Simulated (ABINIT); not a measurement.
HgS:

```
Hg S
1.0
     0.00000    2.92585    2.92585
     2.92585    0.00000    2.92585
     2.92585    2.92585    0.00000
Hg S
1 1
Direct
  0.00000 0.00000 0.00000
  0.75000 0.75000 0.75000
```

Measurements of this composition are mostly on another form, of space group No. 152.

Program: ABINIT 10.8.3 (patched build). Alike in all runs: task single point; potentials or basis JTH PAW PBE v2.0; no spin polarisation; cell as given; smearing fermi-dirac 0.05 eV; the mesh is coarse, so values aren't converged. Hardware: 1 thread of Arm Neoverse V1, with other jobs on the host.

Task: Order these runs on this cell by their wall time, lowest first.
A. level r2SCAN; k mesh 5 × 5 × 5; cutoff (eV) 653; fine-grid cutoff 1251.72 eV
B. level PBE; k mesh 3 × 3 × 3; cutoff (eV) 544; fine-grid cutoff 1088.46 eV
C. level PBEsol; k mesh 5 × 5 × 5; cutoff (eV) 544; fine-grid cutoff 1088.46 eV

Result: B (10 s), C (30 s), A (84 s).

Caveats: all runs use coarse meshes.
